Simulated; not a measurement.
**Cost of a DFT run on MgH₁₂SeO₉**

```yaml
crystal:
  lattice:
    - [4.4882957266, 2.591318746, 3.0212431386]
    - [-4.4882957266, 2.591318746, 3.0212431386]
    - [0.0, -5.1826374919, 3.0212431386]
  atoms:
    - { symbol: Mg, position: [0.993993, 0.993993, 0.993993] }
    - { symbol: H, position: [0.043806, 0.960685, 0.450976] }
    - { symbol: H, position: [0.450976, 0.043806, 0.960685] }
    - { symbol: H, position: [0.960685, 0.450976, 0.043806] }
    - { symbol: H, position: [0.260604, 0.863133, 0.361006] }
    - { symbol: H, position: [0.361006, 0.260604, 0.863133] }
    - { symbol: H, position: [0.863133, 0.361006, 0.260604] }
    - { symbol: H, position: [0.717839, 0.925356, 0.582974] }
    - { symbol: H, position: [0.582974, 0.717839, 0.925356] }
    - { symbol: H, position: [0.925356, 0.582974, 0.717839] }
    - { symbol: H, position: [0.816824, 0.186168, 0.617491] }
    - { symbol: H, position: [0.617491, 0.816824, 0.186168] }
    - { symbol: H, position: [0.186168, 0.617491, 0.816824] }
    - { symbol: Se, position: [0.476629, 0.476629, 0.476629] }
    - { symbol: O, position: [0.508515, 0.75616, 0.423722] }
    - { symbol: O, position: [0.423722, 0.508515, 0.75616] }
    - { symbol: O, position: [0.75616, 0.423722, 0.508515] }
    - { symbol: O, position: [0.118651, 0.92737, 0.314673] }
    - { symbol: O, position: [0.314673, 0.118651, 0.92737] }
    - { symbol: O, position: [0.92737, 0.314673, 0.118651] }
    - { symbol: O, position: [0.855025, 0.035963, 0.657238] }
    - { symbol: O, position: [0.657238, 0.855025, 0.035963] }
    - { symbol: O, position: [0.035963, 0.657238, 0.855025] }
kpoints:
  mp_grid: { grid: [4, 4, 4] }
scf:
  occupations: { method: fermi_dirac, width: 0.02 }
hamiltonian:
  xc: pbe
  pseudopotentials: { kind: paw }
output:
  forces: true
  stress: true
  populations: true
  efg:
    quadrupole_moments_barn: { Mg: 0.1994, H: 0.00285783, O: -0.02558 }
    contact_densities: true
```

```sh
dft run input.yaml --threads 1 --pin off --max-ram 2560MiB --backend cpu --events-out ev --progress --plain --runs-dir out
```

It runs on 1 thread of Arm Neoverse V2 (aarch64; 8 cores open to the job, memory cap 2.5 GiB, no GPU), a shared host with a load of 0.6 a core.

Q: Estimate the wall time and the peak memory.

A: About 23 s of wall time (23 s of CPU time) and 0.5 GiB. The run holds 92 valence electrons in 69 bands, about 4055 plane waves a k-point and 14 irreducible k-points, and took 8 SCF iterations. Times on a shared host vary by tens of per cent.
